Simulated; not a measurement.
## InP: In interstitial

Level of theory: DFT PBE, scalar-relativistic, plane waves, PAW. Run with 420 eV cutoff, 2×2×2 k-mesh, shifted by half a step, Gaussian smearing of 0.01 eV, collinear spin in charge 0, +2 alone.

Host crystal, relaxed:

```yaml
crystal:
  lattice:
    - [4.20628, 0.00000, 0.00000]
    - [-2.10314, 3.64274, 0.00000]
    - [0.00000, 0.00000, 6.90505]
  atoms:
    - { symbol: In, position: [0.66667, 0.33333, 0.50017] }
    - { symbol: In, position: [0.33333, 0.66667, 0.00017] }
    - { symbol: P, position: [0.66667, 0.33333, 0.87483] }
    - { symbol: P, position: [0.33333, 0.66667, 0.37483] }
```

Supercell of 36 atoms, rows in host cell vectors: 1 -1 1; 1 2 1; -2 -1 1. Atoms relax at the host's cell from a start displaced at random by 0.06 Å near the defect, so other minima may exist. The cell is small, so energies carry finite-size errors of tenths of an eV. The host's Kohn–Sham gap is 0.50 eV. Atoms are taken from and returned to the elements' standard states. Charged cells are corrected for image charges with the computed static dielectric tensor (mean 14.2) and aligned with the host's potential at far atoms (alignment terms reach 0.72 eV; the program doubts the alignment in some charges, where it is up to 0.72 eV). No band-filling term is added, and the Fermi level counts from the host's valence band top.

Starting moments were lost in some runs.

Defect: In interstitial at (0.000, 0.000, 0.429) of the host cell.

Question: What is the formation energy of the neutral defect?

Answer: 2.74 eV.

Question: Does the neutral defect carry a moment, and how do its surroundings relax?

Answer: It adds no moment. The nearest neighbours before are 3 P at 2.46 Å, 3 In at 2.48 Å; after relaxation the atoms near the site are 3 P at 2.83 Å, 3 In at 2.97 Å; the largest move is 1.71 Å.

Question: Charges +3, +2, +1, 0 were computed. Which is stable where in the gap?

Answer: Among the charges computed the stable one is +1 at the valence band top and stays so across the gap. In charge +3, +2, 0 the extra carrier would gain by moving to a band edge of the host, so it isn't bound in the gap. In charge +2, 0 the cell has partly filled bands: a level of the defect may be part filled, the carrier may sit in the host's bands, or levels may cross between the k points, so transitions that involve it are doubtful. Without the alignment that the program doubts, the level (+3/+2) would lie at 0.26 eV, inside the gap, so these runs don't decide whether the defect changes charge there. Other sites of the defect weren't tried. Levels between neighbouring charges: (+3/+2) -0.46 eV, (+2/+1) -0.07 eV, (+1/0) 1.22 eV.

Timing: 7 of the runs behind this took 5.6 s to 7.9 min of wall time each (median 67 s), on 1 to 4 threads of Intel Xeon 6975P-C (Granite Rapids) or Intel Xeon Platinum 8175M (Skylake/Cascade Lake), where recorded. Among them: PBE single point (36 atoms), 18 s on 4 threads; PBE relaxation (4 runs, 37 atoms), 67 s to 7.9 min each on 4 threads. Launch command of the longest: `dft run input.yaml --threads 4 --pin off --max-ram 10240MiB --backend cpu --events-out ev --progress --plain --runs-dir out`. The times give a sense of scale, and aren't a controlled comparison. Some machines were shared, and the program was a development build.
